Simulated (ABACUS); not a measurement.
NaMgF3:

```xyz
5
Lattice="3.9508 0.0000 0.0000 0.0000 3.9508 0.0000 0.0000 0.0000 3.9508" Properties=species:S:1:pos:R:3 pbc="T T T"
Mg    1.9754    1.9754    1.9754
Na    0.0000    0.0000    0.0000
F     0.0000    1.9754    1.9754
F     1.9754    0.0000    1.9754
F     1.9754    1.9754    0.0000
```

The cell comes from a database or a generator and needn't be the stable form of this composition.

| Quantity | Value |
| --- | --- |
| Program | ABACUS 3.10.1 |
| Task | single point |
| Functional | PBE |
| Potentials or basis | PseudoDojo NC SR 0.4.1 PBE standard |
| Cutoff | 1211 eV |
| Density cutoff | 4844 eV |
| Basis | plane waves |
| k mesh | 7 × 7 × 7 |
| Occupations | fermi-dirac, width 0.05 eV |
| Spin | no spin polarisation |

On this cell: pressure 0.1 GPa; largest force zero by symmetry; band gap on the k mesh 6.00 eV, indirect (least direct gap 6.41 eV).

The same run follows on a disturbed copy (atoms moved at random, drawn with an rms of 0.05 Å):

```xyz
5
Lattice="3.9508 0.0000 0.0000 0.0000 3.9508 0.0000 0.0000 0.0000 3.9508" Properties=species:S:1:pos:R:3 pbc="T T T"
Mg    1.9047    1.9777    2.0411
Na    0.0319    0.0252   -0.0172
F    -0.0193    1.9765    2.0011
F     2.0007   -0.0063    1.9697
F     1.9878    2.0077   -0.0121
```

Task: What changes?

Result: The energy moves by +11.9 meV/atom; pressure 0.5 GPa; largest force 1.033 eV/Å; band gap on the k mesh 5.98 eV, indirect (least direct gap 6.39 eV).

Forces in eV/Å, atoms in the order of the input:
```
Mg   0.648 -0.022 -0.804
Na  -0.110 -0.028  0.053
F   -0.213 -0.052 -0.012
F   -0.175  0.187  0.027
F   -0.150 -0.086  0.736
```

Stress tensor (GPa, compression positive):
```
0.42 0.03 0.11
0.03 0.02 0.01
0.11 0.01 0.96
```

Caveats: an odd mesh through Γ misses points on the zone boundary, where band edges often lie.

Of two timed runs behind this (PBE single point; inputs of 5 atoms), the shorter took 6.8 s of wall time and the longer 57 s, on 4 MPI ranks of Intel Xeon 6975P-C (Granite Rapids). Launch command: `OMP_NUM_THREADS=1 mpirun -np 4 abacus > log`. The hosts were shared, so the times are rough.
